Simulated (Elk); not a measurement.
## Eigenvalues along a path: HgSe, speed of light × 5

```yaml
crystal:
  lattice:
    - [0.00000, 3.03900, 3.03900]
    - [3.03900, 0.00000, 3.03900]
    - [3.03900, 3.03900, 0.00000]
  atoms:
    - { symbol: Hg, position: [0.00000, 0.00000, 0.00000] }
    - { symbol: Se, position: [0.25000, 0.25000, 0.25000] }
```

The cell is entry 1538663 of the Crystallography Open Database, unrelaxed.

Computed with Elk 11.2.3 (with local patches); functional PBE, scalar-relativistic. Settings: a Γ-centred 9×9×9 k mesh, Fermi–Dirac smearing of 0.054 eV, R·Kmax = 7.5, lmax = 8, sphere radii Hg 2.54, Se 2.18 bohr, no spin polarisation. Methods: all-electron APW+lo with Dirac cores.

This run: speed of light scaled by 5.

The speed of light is scaled for the sake of the experiment; factors under 1 make relativity stronger than in nature.

Spin–orbit coupling is left out of the bands (the Dirac cores keep it), which matters for the heavy atoms. Elk's basis wasn't converged run by run; on seven test crystals its gaps without spin–orbit coupling lay within 0.04 eV of a second all-electron code.

Path points, in fractions of the reciprocal vectors: Γ (0.000, 0.000, 0.000), X (-0.500, -0.500, 0.000), U (-0.375, -0.375, 0.250), K (-0.375, 0.000, 0.375), L (0.000, 0.000, 0.500), W (-0.500, -0.250, 0.250). The distance column jumps between branches of the path. Levels in eV from the valence-band top; bands 9 to 21, counted from the lowest band of the run. The gap is 0.92 eV.

```
# k(1/Å) point b9 b10 b11 b12 b13 b14 b15 b16 b17 b18 b19 b20 b21
0.000 Γ -12.48 -8.48 -8.48 -8.48 -7.95 -7.95 0.00 0.00 0.00 0.92 5.85 5.85 5.85
0.148 - -12.46 -8.46 -8.46 -8.45 -7.96 -7.94 -0.51 -0.14 -0.14 1.47 5.62 6.03 6.03
0.295 - -12.40 -8.42 -8.42 -8.39 -7.97 -7.93 -1.27 -0.49 -0.49 2.31 5.09 6.49 6.49
0.443 - -12.32 -8.35 -8.35 -8.29 -7.97 -7.92 -2.03 -0.94 -0.94 3.05 4.57 7.17 7.17
0.591 - -12.24 -8.27 -8.27 -8.20 -7.90 -7.89 -2.76 -1.40 -1.40 3.37 4.30 7.67 7.99
0.738 - -12.17 -8.19 -8.19 -8.19 -7.88 -7.68 -3.42 -1.78 -1.78 3.23 4.24 8.01 8.90
0.886 - -12.12 -8.21 -8.13 -8.13 -7.87 -7.45 -3.91 -2.04 -2.04 3.06 4.18 8.61 9.80
1.034 X -12.11 -8.22 -8.10 -8.10 -7.86 -7.35 -4.10 -2.13 -2.13 2.99 4.14 8.92 10.28
1.156 - -12.11 -8.22 -8.11 -8.11 -7.87 -7.33 -4.10 -2.26 -2.08 3.15 4.28 8.76 9.82
1.277 - -12.11 -8.23 -8.13 -8.09 -7.88 -7.26 -4.09 -2.56 -1.95 3.47 4.72 8.41 9.09
1.399 U -12.12 -8.25 -8.16 -8.05 -7.91 -7.22 -4.10 -2.79 -1.74 3.77 5.30 8.09 8.42
2.032 K -12.12 -8.25 -8.16 -8.05 -7.91 -7.22 -4.10 -2.79 -1.74 3.77 5.30 8.09 8.42
2.169 - -12.13 -8.28 -8.21 -8.00 -7.93 -7.26 -4.08 -2.79 -1.44 4.06 5.58 7.49 7.78
2.306 - -12.16 -8.30 -8.26 -7.97 -7.95 -7.43 -3.90 -2.53 -1.11 4.19 5.52 6.75 7.29
2.443 - -12.21 -8.32 -8.32 -7.98 -7.97 -7.68 -3.50 -2.09 -0.79 3.93 5.68 6.14 6.91
2.581 - -12.27 -8.37 -8.35 -8.06 -7.97 -7.88 -2.90 -1.55 -0.50 3.38 5.70 6.09 6.60
2.718 - -12.35 -8.41 -8.39 -8.23 -7.97 -7.93 -2.16 -0.97 -0.27 2.74 5.52 6.32 6.36
2.855 - -12.41 -8.45 -8.43 -8.37 -7.96 -7.94 -1.35 -0.46 -0.12 2.07 5.56 6.08 6.28
2.992 - -12.46 -8.47 -8.46 -8.45 -7.95 -7.95 -0.52 -0.12 -0.03 1.39 5.74 5.91 5.99
3.129 Γ -12.48 -8.48 -8.48 -8.48 -7.95 -7.95 0.00 0.00 0.00 0.92 5.85 5.85 5.85
3.278 - -12.46 -8.47 -8.47 -8.44 -7.95 -7.95 -0.62 -0.07 -0.07 1.44 5.75 5.96 5.96
3.427 - -12.40 -8.44 -8.44 -8.34 -7.95 -7.95 -1.61 -0.24 -0.24 2.08 5.66 6.19 6.19
3.576 - -12.33 -8.40 -8.40 -8.16 -7.95 -7.95 -2.64 -0.47 -0.47 2.51 5.85 6.39 6.39
3.726 - -12.26 -8.37 -8.37 -7.94 -7.94 -7.89 -3.58 -0.68 -0.68 2.67 6.35 6.44 6.44
3.875 - -12.21 -8.35 -8.35 -7.92 -7.92 -7.60 -4.31 -0.82 -0.82 2.71 6.41 6.41 6.87
4.024 L -12.19 -8.35 -8.35 -7.91 -7.91 -7.46 -4.60 -0.88 -0.88 2.71 6.38 6.38 7.08
4.146 - -12.19 -8.34 -8.34 -7.92 -7.92 -7.44 -4.57 -1.10 -0.94 2.95 6.06 6.50 7.28
4.268 - -12.17 -8.32 -8.30 -7.95 -7.92 -7.39 -4.46 -1.60 -1.11 3.51 5.60 6.76 7.48
4.390 - -12.15 -8.29 -8.26 -7.98 -7.92 -7.32 -4.31 -2.13 -1.40 4.15 5.26 6.78 7.90
4.511 - -12.13 -8.26 -8.22 -8.00 -7.93 -7.24 -4.15 -2.53 -1.76 4.76 5.10 6.55 8.24
4.633 - -12.11 -8.24 -8.21 -8.00 -7.94 -7.18 -4.07 -2.65 -2.13 5.00 5.29 6.40 7.75
4.755 W -12.11 -8.22 -8.21 -8.00 -7.94 -7.15 -4.06 -2.54 -2.41 5.01 5.47 6.43 7.41
4.884 - -12.11 -8.22 -8.19 -8.03 -7.92 -7.18 -4.07 -2.48 -2.37 4.47 5.19 7.11 7.71
5.013 - -12.11 -8.22 -8.16 -8.07 -7.89 -7.25 -4.08 -2.34 -2.27 3.72 4.69 8.27 8.29
5.143 - -12.11 -8.22 -8.12 -8.10 -7.87 -7.32 -4.10 -2.19 -2.17 3.19 4.29 8.73 9.52
5.272 X -12.11 -8.22 -8.10 -8.10 -7.86 -7.35 -4.10 -2.13 -2.13 2.99 4.14 8.92 10.28
```

Run time: the Elk run behind this (2 atoms in its input) took 72 s on one thread of Arm Neoverse N1. Command: `OMP_NUM_THREADS=1 elk`. The host was shared with other jobs.
